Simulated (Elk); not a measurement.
Mn L2,3-edge absorption of MnAu

```
CELL_PARAMETERS angstrom
3.20776 0.00000 0.00000
0.00000 3.20776 0.00000
0.00000 0.00000 3.20776
ATOMIC_POSITIONS crystal
Mn 0.50000 0.50000 0.50000
Au 0.00000 0.00000 0.00000
```

Atom numbers follow the list: Mn1, Au2.

The cell is the one relaxed in the Materials Project (mp-12674), not relaxed further here; entries there can be hypothetical.

Runs of this kind can end on a higher state of the open shell or of the magnetic order, so this needn't be the ground state of the method.

Method: Elk 11.2.3 with local patches, DFT, PBE, all-electron APW+lo, Dirac cores, scalar-relativistic bands with second-variational spin-orbit coupling.

Sampling and basis: a Γ-centred 9×9×9 k mesh, Fermi–Dirac smearing of 0.272 eV, R·Kmax = 8 on the mean sphere radius, lmax = 10, spin-polarised from start moments Mn1 up, magnetisation along z, ending with a spin moment of 4.02 μB in the cell; no run of a second program bears this one out, and levels, gaps and moments can depend on Elk's basis and start; Elk's second-variational spin–orbit coupling lacks p1/2 local orbitals, so p splittings of heavy atoms come out low, by 10 to 20 %.

The Mn 2p shell is put among the bands by a local orbital, and Im ε is summed over dipole transitions between independent particles: no core hole and no many-body shifts, Lorentzian width 0.27 eV, then smoothed by a Gaussian of σ = 0.45 eV. The mean is that of the xx, yy and zz components. Energies count from the threshold (the core level to the lowest empty state), 619 eV on the Kohn–Sham scale; measured edges lie higher. Transitions from the deeper spin–orbit partner start 10.8 eV higher, and overlap the range shown. Heights depend on the basis, and the smearing of the occupations adds weight just under the threshold. Peak positions grow less certain, by 1 to 2 eV, past some 12 eV over an onset, and fine ripples come from the finite k mesh.

Problem. Where do the distinct peaks (prominence of 5 units or more within the range shown) of the orientation-averaged spectrum lie (height, with the largest as 100)?

Solution. 1.8 eV (100), 12.3 eV (52).

Problem. Tabulate the spectrum, scaled to 100 at the maximum of the mean.

Solution. 
| E − threshold (eV) | mean |
| --- | --- |
| -1.5 | 4 |
| -0.7 | 9 |
| 0.1 | 30 |
| 0.9 | 73 |
| 1.7 | 100 |
| 2.5 | 82 |
| 3.3 | 48 |
| 4.0 | 28 |
| 4.8 | 20 |
| 5.6 | 17 |
| 6.4 | 14 |
| 7.2 | 12 |
| 8.0 | 12 |
| 8.7 | 12 |
| 9.5 | 13 |
| 10.3 | 17 |
| 11.1 | 31 |
| 11.9 | 48 |
| 12.7 | 51 |
| 13.4 | 38 |
| 14.2 | 25 |
| 15.0 | 19 |
| 15.8 | 16 |
| 16.6 | 13 |
| 17.4 | 11 |

The Elk run behind this (2 atoms in its input) needed 9.5 min of wall time on one thread of Arm Neoverse V1. Launch command: `OMP_NUM_THREADS=1 elk`. The host was shared, so the time is rough.
